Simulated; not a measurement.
Relaxed bulk TaRu, space group P4/mmm (No. 123):

```cif
data_structure
_symmetry_space_group_name_H-M 'P 1'
_symmetry_Int_Tables_number 1
_cell_length_a 3.0563
_cell_length_b 3.0563
_cell_length_c 3.4226
_cell_angle_alpha 90.000
_cell_angle_beta 90.000
_cell_angle_gamma 90.000
_cell_volume 31.97
loop_
_atom_site_label
_atom_site_type_symbol
_atom_site_fract_x
_atom_site_fract_y
_atom_site_fract_z
_atom_site_occupancy
Ta1 Ta 0.50000 0.50000 0.50000 1
Ru1 Ru 0.00000 0.00000 0.00000 1
```

Miller indices refer to the conventional cell of P4/mmm (No. 123), a = 3.056 Å, b = 3.056 Å, c = 3.423 Å, α = 90.00°, β = 90.00°, γ = 90.00°.

The (100) slab of 8 planes, 10.7 Å thick with 15 Å of vacuum as cut; outer planes Ru (top) and Ta (bottom).

The calculation used DFT PBE, scalar-relativistic, plane waves, PAW. Settings: cutoff 420 eV, Γ-centred mesh 11×10×1 on the computed 8-atom cell, Gaussian smearing of 0.10 eV; no spin polarisation. The cell repeats along c with a dipole correction in the vacuum.

With the atoms at the bulk's places:

```yaml
Surface_energy_mean_of_both_faces: 3.10 J/m²
Work_function: 4.00 eV (top), 4.34 eV (bottom)
Dipole_of_the_slab_along_+c_per_cell: 0.0196 e·Å
```

**Question.** What changes when all atoms relax?

**Answer.** The energy falls by 0.443 J/m² a face, and the largest move is 0.21 Å.

```
Surface energy (mean of both faces) : 2.65 J/m²
Work function                       : 4.07 eV (top), 4.10 eV (bottom)
```

```tsv
plane (bottom to top)	atoms	spacing to next, bulk (Å)	relaxed (Å)	change (%)
1	Ta	1.528	1.329	-13.0
2	Ru	1.528	1.569	+2.7
3	Ta	1.528	1.535	+0.4
4	Ru	1.528	1.536	+0.5
5	Ta	1.528	1.505	-1.5
6	Ru	1.528	1.667	+9.1
7	Ta	1.528	1.200	-21.5
8	Ru
```

Slabs this thin can still miss converged surface energies by a few hundredths of a J/m² and work functions by about a tenth of an eV.

Spin-orbit coupling is left out, which matters for the bands of heavy elements.

γ = (E_slab − N·E_bulk)/2A = 3.466 eV / (2 × 10.46 Å²) = 165.7 meV/Å² = 2.65 J/m², with N = 8 atoms. The cut crosses 4 bonds a cell (neighbours within 10 % of the shortest distances), so each costs 0.87 eV on this count. The top two spacings change in opposite senses (-21.5 and +9.1 %).

Relaxation mainly pulls the outer planes inward, more strongly at the Ru face (-21.5 %) than at the Ta face (-13.0 %), and the next spacing expands on both sides. This is typical of an open, bcc-like surface: atoms that have lost neighbours strengthen their remaining d-d back-bonds, while the electron density smooths out over the corrugated plane. The smaller size of Ru probably helps it sink deeper.

The work functions don't follow the elements. Ru metal has the higher one, yet before relaxation the Ru face lies below the Ta face, also the reverse of what electron transfer from Ta to the more electronegative Ru would suggest. The fall from 4.34 to 4.10 eV at the Ta face likewise runs against a rigid-ion picture, in which positive Ta moving inward would raise the value. This suggests that electronic redistribution at the surface outweighs ionic charge. After relaxation the two faces can't be ranked by work function. Nor does the mean surface energy show which termination is preferred, since that depends on the chemical potentials of Ta and Ru.

Wall times, where recorded: PBE single point (2 runs, 2 to 8 atoms), 3.3 to 58 s each; PBE cell relaxation (2 atoms), 46 s; PBE relaxation (8 atoms), 6.5 min. They ran on 2 threads of Arm Neoverse N1. Launch command: `dft run input.yaml --threads 2 --pin off --max-ram 5120MiB --backend cpu --events-out ev --progress --plain --runs-dir out`. The times give a sense of scale, and aren't a controlled comparison. The hosts were shared, and the program was a development build.
